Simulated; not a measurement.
All numbers below come from an electronic-structure code, DFT PBE, scalar-relativistic, plane waves, PAW, and for the lanthanide a 4f-in-core norm-conserving potential. All cells share a 690 eV cutoff and Γ-centred k meshes spaced about 0.3 Å⁻¹ or finer (0.25 for metals, 2π included). No spin polarisation.

These are static total energies at zero pressure.

Two forms of TmPt2 were relaxed alike.

A.

```yaml
crystal:
  lattice:
    - [-1.77038, 1.77038, 4.50972]
    - [1.77038, -1.77038, 4.50972]
    - [1.77038, 1.77038, -4.50972]
  atoms:
    - { symbol: Tm, position: [0.50000, 0.50000, 0.00000] }
    - { symbol: Pt, position: [0.16428, 0.16428, 0.00000] }
    - { symbol: Pt, position: [0.83572, 0.83572, 0.00000] }
```

B.

```yaml
crystal:
  lattice:
    - [0.00000, 3.81847, 3.81847]
    - [3.81847, 0.00000, 3.81847]
    - [3.81847, 3.81847, 0.00000]
  atoms:
    - { symbol: Tm, position: [0.25000, 0.25000, 0.25000] }
    - { symbol: Tm, position: [0.00000, 0.00000, 0.00000] }
    - { symbol: Pt, position: [0.62500, 0.62500, 0.12500] }
    - { symbol: Pt, position: [0.62500, 0.12500, 0.62500] }
    - { symbol: Pt, position: [0.62500, 0.62500, 0.62500] }
    - { symbol: Pt, position: [0.12500, 0.62500, 0.62500] }
```

Problem. Which is lower in energy, and by how much?

Solution. B is lower, by 190 meV/atom. A has the MoSi2 (C11b) type, space group I4/mmm (No. 139), 18.8 Å³/atom and no gap on its mesh; B has the cubic Laves (C15) type, space group Fd-3m (No. 227), 18.6 Å³/atom and no gap. Counting all near atoms (those within 1.25 times the shortest distance at each site; a plus sign parts nearer from farther groups), A has Tm 10+4, Pt 10+4 and B has Tm 16, Pt 6+6. Both come from trial cells of a structure search. B has the structure into which a cell as deposited in COD relaxes.

These runs have no spin–orbit coupling, which can matter for Pt. B has imaginary phonons (to 51i cm⁻¹ on its k mesh, which matters in a metal), so it may be a saddle point. Other cells relaxed within their symmetry can be saddle points.

The lanthanide is trivalent by construction, without f bands, f moments or other valences.

Wall-clock times, where recorded: PBE cell relaxation (4 runs, 3 to 6 atoms), 66 s to 2.3 min each on one thread; PBE phonon run, 14 min on 3 threads. They ran on Arm Neoverse V2. Launch command of the longest: `dft run input.yaml --threads 3 --pin off --max-ram 8448MiB --backend cpu --events-out ev --progress --plain --runs-dir out`. Each time covers all that its run computed. The hosts were shared, and the program was a development build.
